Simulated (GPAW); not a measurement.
# In2SbAs (R3m) in GPAW: single point with PBEsol

Aim: the single point of In2SbAs with PBEsol.

Program: GPAW 26.7.0. These are calculated values, not measurements. Logs are shortened: lines on timing, memory, paths and dates and some standing lists are left out, and cuts for length are marked. The log counts tension as positive stress, the text compression.

**1. The crystal as given**

It takes space group R3m (No. 160, trigonal). The conventional cell has a = 4.540 Å, b = 4.540 Å, c = 22.204 Å, α = 90.00°, β = 90.00°, γ = 120.00°. Sb (site symmetry 3m) is surrounded by 4 In at 2.82 to 2.88 Å. In (site symmetry 3m) is surrounded by 3 As at 2.74 Å and 1 Sb at 2.88 Å. Around In (site symmetry 3m) lie 1 As at 2.67 Å and 3 Sb at 2.82 Å. Around As (site symmetry 3m) lie 4 In at 2.67 to 2.74 Å.

The cell comes from a database or a generator and needn't be the stable form of this composition.

**2. Single point, PBEsol**

run.py reads:

```python
from ase import Atoms
from ase.dft.bandgap import bandgap
from ase.io import write
from ase.units import GPa
from gpaw import GPAW, PW, setup_paths

setup_paths.insert(0, '.')

atoms = Atoms(['Sb', 'In', 'In', 'As'],
              cell=[[2.2698330372, 1.3104887151, 7.4013705548],
                    [-2.2698330372, 1.3104887151, 7.4013705548],
                    [0.0, -2.6209774301, 7.4013705548]],
              scaled_positions=[[0.624691, 0.624691, 0.624691],
                                [0.495133, 0.495133, 0.495133],
                                [0.004911, 0.004911, 0.004911],
                                [0.125265, 0.125265, 0.125265]],
              pbc=True)

calc = GPAW(mode=PW(450),
            xc='PBEsol',
            kpts={'size': (6, 6, 6), 'gamma': True},
            occupations={'name': 'fermi-dirac', 'width': 0.05},
            nbands=37,
            maxiter=120,
            txt='gpaw.txt')
atoms.calc = calc
energy = atoms.get_potential_energy()
forces = atoms.get_forces()
stress = atoms.get_stress()
calc.write('gs.gpw')
write('result.traj', atoms)
print(f'Energy: {energy:.6f} eV')
print('Forces (eV/A):')
print(forces.round(4))
print('Stress (GPa):', (stress / GPa).round(3))
print('Fermi level:', round(calc.get_fermi_level(), 4), 'eV')
print(f'Gap: {bandgap(calc)[0]:.4f} eV, direct: {bandgap(calc, direct=True)[0]:.4f} eV')
```

Potentials or basis: PAW data sets generated in the run's folder for this functional, pw.

Started as:

```console
$ gpaw-setup -f PBEsol As In Sb
$ OMP_NUM_THREADS=1 python run.py
```

gpaw.txt:

```text
__  _  _
 | _ |_)|_||  |
 |__||  | ||/\| - 26.7.0

Input parameters:
  mode=PW(ecut=450.00000000000006),
  kpts=MonkhorstPack(size=(6, 6, 6), gamma=True),
  maxiter=120,
  nbands=37,
  occupations=Occupations(name='fermi-dirac', width=0.05),
  xc=XC(name='PBEsol')

Diagonalizing LCAO Hamiltonian
Converting LCAO to pw mode

       Sb

       In

       As

       In

Atoms  # Å, Bohr magnetons
|   | symbol |         x |        y |         z |    initial magnetic moments |
|---|--------|-----------|----------|-----------|-----------------------------|
| 0 |     Sb | -0.000000 | 0.000000 | 13.870709 | ( 0.0000,  0.0000,  0.0000) |
| 1 |     In | -0.000000 | 0.000000 | 10.993988 | ( 0.0000,  0.0000,  0.0000) |
| 2 |     In |  0.000000 | 0.000000 |  0.109044 | ( 0.0000,  0.0000,  0.0000) |
| 3 |     As | -0.000000 | 0.000000 |  2.781398 | ( 0.0000,  0.0000,  0.0000) |

Unit cell  # Å
| periodic |         x |         y |        z |  lengths |    angles |
|----------|-----------|-----------|----------|----------|-----------|
|      yes |  2.269833 |  1.310489 | 7.401371 | 7.851739 | 33.606567 |
|      yes | -2.269833 |  1.310489 | 7.401371 | 7.851739 | 33.606567 |
|      yes |  0.000000 | -2.620977 | 7.401371 | 7.851739 | 33.606567 |

Number of symmetries: 6
Symmetry operations  # r_c * U_cc + t_c -> r_c
|   | kind |            matrix            |
|---|------|------------------------------|
| 0 |  E   |  1, 0, 0,  0, 1, 0,  0, 0, 1 |
| 1 |  σ   |  1, 0, 0,  0, 0, 1,  0, 1, 0 |
| 2 |  σ   |  0, 1, 0,  1, 0, 0,  0, 0, 1 |
| 3 |  C3  |  0, 1, 0,  0, 0, 1,  1, 0, 0 |
| 4 |  C3  |  0, 0, 1,  1, 0, 0,  0, 1, 0 |
| 5 |  σ   |  0, 0, 1,  0, 1, 0,  1, 0, 0 |

BZ-sampling:
  Number of BZ points: 216
  Number of IBZ points: 32

  Monkhorst-Pack size: [6, 6, 6]
  Monkhorst-Pack shift: [0.08333333333333333, 0.08333333333333333, 0.08333333333333333]

K-points  # in reciprocal-cell coordinates
|     |                                coordinates |     weight |
|-----|--------------------------------------------|------------|
|   0 | (  0.00000000,   0.00000000,   0.00000000) | 0.00462963 |
|   1 | (  0.16666667,   0.00000000,  -0.16666667) | 0.02777778 |
|   2 | (  0.16666667,   0.00000000,   0.00000000) | 0.02777778 |
|   3 | (  0.16666667,   0.16666667,  -0.16666667) | 0.02777778 |
|   4 | (  0.16666667,   0.16666667,   0.00000000) | 0.02777778 |
|   5 | (  0.16666667,   0.16666667,   0.16666667) | 0.00925926 |
|   6 | (  0.33333333,  -0.16666667,  -0.16666667) | 0.02777778 |
|   7 | (  0.33333333,   0.00000000,  -0.33333333) | 0.02777778 |
|   8 | (  0.33333333,   0.00000000,  -0.16666667) | 0.05555556 |
|   9 | (  0.33333333,   0.00000000,   0.00000000) | 0.02777778 |
| ... |                                            |            |
|  31 | (  0.50000000,   0.50000000,   0.50000000) | 0.00462963 |

Plane wave coefficients: 2911
Cutoff: 450.00000000000006 eV

Spin-components: 1 (collinear spins)
Bands:           37
Projectors:      23
Spin-degeneracy: 2
Datatype:        complex128

Parallelization:
  kpt:    1
  domain: 1
  band:   1

Density:
  Valence electrons: 46.0
  Components: 1
  Grid points: [40 40 40]
  Charge: 0.0  # |e|

Potential:
  Grid points: [40 40 40]

species:
  Sb:
    name:    Antimony
    Z:       51.0
    valence: 15
    core:    36
    charge:  0.0  # [|e|]
    compensation charges:
      type: gauss
      rc: 0.36  # [Å]
      lmax: 2
    cutoffs:
      filter: 2.23  # [Å]
      core: 2.23  # [Å]
    projectors
    | kind |    occ | energy [eV] | rcut [Å] |
    |------|--------|-------------|----------|
    |   5s |  2.000 |     -12.861 |    1.154 |
    |   5p |  3.000 |      -4.846 |    1.233 |
    |   4d | 10.000 |     -33.456 |    1.196 |
    |    s |        |      14.351 |    1.154 |
    |    p |        |      22.365 |    1.233 |
    |    d |        |      -6.245 |    1.196 |

    Using partial waves for Sb as LCAO basis

  In:
    name:    Indium
    Z:       49.0
    valence: 13
    core:    36
    charge:  0.0  # [|e|]
    compensation charges:
      type: gauss
      rc: 0.36  # [Å]
      lmax: 2
    cutoffs:
      filter: 2.09  # [Å]
      core: 2.48  # [Å]
    projectors
    | kind |    occ | energy [eV] | rcut [Å] |
    |------|--------|-------------|----------|
    |   5s |  2.000 |      -8.248 |    1.185 |
    |   5p |  1.000 |      -2.521 |    1.244 |
    |   4d | 10.000 |     -18.596 |    1.148 |
    |    s |        |      18.964 |    1.185 |
    |    p |        |      24.691 |    1.244 |
    |    d |        |       8.615 |    1.148 |

    Using partial waves for In as LCAO basis

  As:
    name:    Arsenic
    Z:       33.0
    valence: 5
    core:    28
    charge:  0.0  # [|e|]
    compensation charges:
      type: gauss
      rc: 0.33  # [Å]
      lmax: 2
    cutoffs:
      filter: 1.87  # [Å]
      core: 2.96  # [Å]
    projectors
    | kind |    occ | energy [eV] | rcut [Å] |
    |------|--------|-------------|----------|
    |   4s |  2.000 |     -14.495 |    1.058 |
    |   4p |  3.000 |      -5.197 |    1.058 |
    |    s |        |      12.716 |    1.058 |
    |    p |        |      22.014 |    1.058 |
    |    d |        |       0.000 |    1.058 |

    Using partial waves for As as LCAO basis

Reference energy: -557469.444987  # eV

eigensolver:
  PPCG
  Converge bands: occupied
  niter=2

density mixing:
  MSR1-Mixer
  Pratt-step length: 0.05
  Maximum mixing coefficient: 0.75
  Old densities: 10
  SVD Regularization: 0.005
  Good broyden scale: 1.0
  Trust region scale: 1.0
  Backstep threshold: 4.0
  History deletion threshold: 6.0
  Fourier metric: weight=20.0, sigma=0.015

occupation numbers:
  Fermi-Dirac:
    width: 0.0500  # eV

poisson solver:
  ecut: 3600.0000000000005  # eV

xc functional:
  name: PBEsol with 2 nearest neighbor stencil

convergence criteria:
- Maximum [total energy] change in last 3 cyles: 0.0005 eV / valence electron
- Maximum integral of absolute [dens]ity change: 0.0001 electrons / valence electron
- Maximum integral of absolute [eigenst]ate change: 4e-08 eV^2 / valence electron
maximum number of iterations: 120

SCF iterations
|iter     | |      energy | eigst |  dens |
|---------|-|-------------|-------|-------|
|iter:   1| |  -16.885873 | +0.08 |       |
|iter:   2| |  -16.875132 | -1.57 | -1.34 |
|iter:   3| |  -16.643920 | -1.94 | -1.37 |
|iter:   4| |  -16.631551 | -2.84 | -1.98 |
|iter:   5| |  -16.619599 | -3.55 | -2.23 |
|iter:   6| |  -16.619204c| -4.41 | -2.59 |
|iter:   7| |  -16.619249c| -5.00 | -3.20 |
|iter:   8| |  -16.619238c| -5.57 | -3.51 |
|iter:   9| |  -16.619244c| -6.84 | -4.01c|
|iter:  10| |  -16.619243c| -7.81c| -4.62c|

Converged in 10 steps
Energy contributions relative to reference atoms: (reference = -557469.444987)

Energy contributions:
  Kinetic:          25.769118
  Coulomb:         -25.679668
  Zero:              0.636947
  External:          0.000000
  Xc:              -17.344088
  Entropy:          -0.003104
  Spinorbit:         0.000000
  ----------------------------
  Free energy:     -16.620795
  Extrapolated:    -16.619243

dipole moment: (-0.000000, -0.000000, -102.768294)  # |e|*Ang

Fermi level: 4.089
Eigenvalues  # (at kpt = [0.000, 0.000, 0.000])
| band index |      eig [eV] | occ [0-2] |
|------------|---------------|-----------|
|          0 |       -24.272 |     2.000 |
|        ... |               |           |
|         14 |       -10.097 |     2.000 |
|         15 |        -7.123 |     2.000 |
|         16 |        -5.501 |     2.000 |
|         17 |        -1.440 |     2.000 |
|         18 |         2.905 |     2.000 |
|         19 |         2.905 |     2.000 |
|         20 |         3.017 |     2.000 |
|         21 |         3.909 |     1.947 |
|         22 |         4.107 |     0.818 |
|         23 |         4.107 |     0.818 |
|         24 |         4.794 |     0.000 |
|         25 |         7.289 |     0.000 |
|         26 |         7.289 |     0.000 |
|         27 |         7.334 |     0.000 |
|         28 |         8.088 |     0.000 |
|         29 |         8.088 |     0.000 |
|        ... |               |           |
|         36 |        13.637 |     0.000 |

No gap
No difference between direct/indirect transitions

Forces  # eV/Ang
|       x |        y |        z |
|---------|----------|----------|
| 0.00000 |  0.00000 |  0.00083 |  # Sb   0
| 0.00000 |  0.00000 |  0.03234 |  # In   1
| 0.00000 | -0.00000 | -0.03221 |  # In   2
| 0.00000 | -0.00000 | -0.00074 |  # As   3

Stress tensor  # eV/Ang^3
|        x |         y |         z |
|----------|-----------|-----------|
| 0.022719 |  0.000000 |  0.000000 |
| 0.000000 |  0.022719 | -0.000000 |
| 0.000000 | -0.000000 |  0.022442 |

# Writing to gs.gpw (mode='')
```

It took 2.2 min on 1 thread of Arm Neoverse V2, shared host; peak memory 0.31 GiB.

What came out:

```yaml
Free_energy: -16.6208 eV
Pressure: -3.6 GPa
Largest_force: 0.032 eV/Å
Band_gap_on_the_k_mesh: none (metal or under the smearing width)
```

Forces on the atoms (eV/Å):
```
Sb   0.000  0.000  0.001
In   0.000  0.000  0.032
In   0.000  0.000 -0.032
As   0.000  0.000 -0.001
```

Caveat: the cutoff is short for stress and forces, so pressures can be off by a GPa or more; the program warned that so skewed a cell can give wrong results. Spin-orbit coupling is left out, which matters for the levels of Sb.
